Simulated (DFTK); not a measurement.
NbC (Niobocarbide) under changes of volume

One of the cells (11.158 Å³/atom); the others are scaled copies at fixed shape and fractional positions:

```
CELL_PARAMETERS angstrom
0.00000 2.23455 2.23455
2.23455 0.00000 2.23455
2.23455 2.23455 0.00000
ATOMIC_POSITIONS crystal
Nb 0.00000 0.00000 0.00000
C 0.50000 0.50000 0.50000
```

| Quantity | Value |
| --- | --- |
| Program | DFTK 0.8.2 |
| Functional | PBE |
| Potentials or basis | dojo.nc.sr.pbe.v0_4_1.standard.upf (PBE) |
| Cutoff | 1116 eV |
| k mesh | 10 × 10 × 10 |
| Occupations | fermi-dirac, width 0.05 eV |
| Spin | no spin polarisation |

```tsv
volume (Å³/atom)	energy over the lowest point (meV/atom)	pressure (GPa)
10.488	?	?
10.711	28.93	17.3
10.934	9.87	10.0
11.158	0.55	3.3
11.381	0.00	-2.6
11.604	7.38	-8.0
11.827	21.89	-12.9
```

Task: What does the run at 10.488 Å³/atom give?

Result: Energy over the lowest point 58.81 meV/atom; pressure 25.5 GPa.

Worked out: A Birch-Murnaghan fit of order 3 (a polynomial in V^(-2/3)) to the other rows has its minimum at 11.28 Å³/atom with B0 = V·E''(V) = 300 GPa and B' = 4.2. It gives 58.75 meV/atom at 10.488 Å³/atom, against the run's 58.81, and -dE/dV = 25.6 GPa, against 25.5.

Energies are extrapolated to zero smearing.

Cost: 7 timed runs behind this (PBE single point; inputs of 2 atoms) took 42 to 54 s of wall time each (median 48 s), on one thread of Intel Xeon Platinum 8488C (Sapphire Rapids). Launch command: `julia --threads=1 run.jl`. The hosts were shared, so the times are rough.
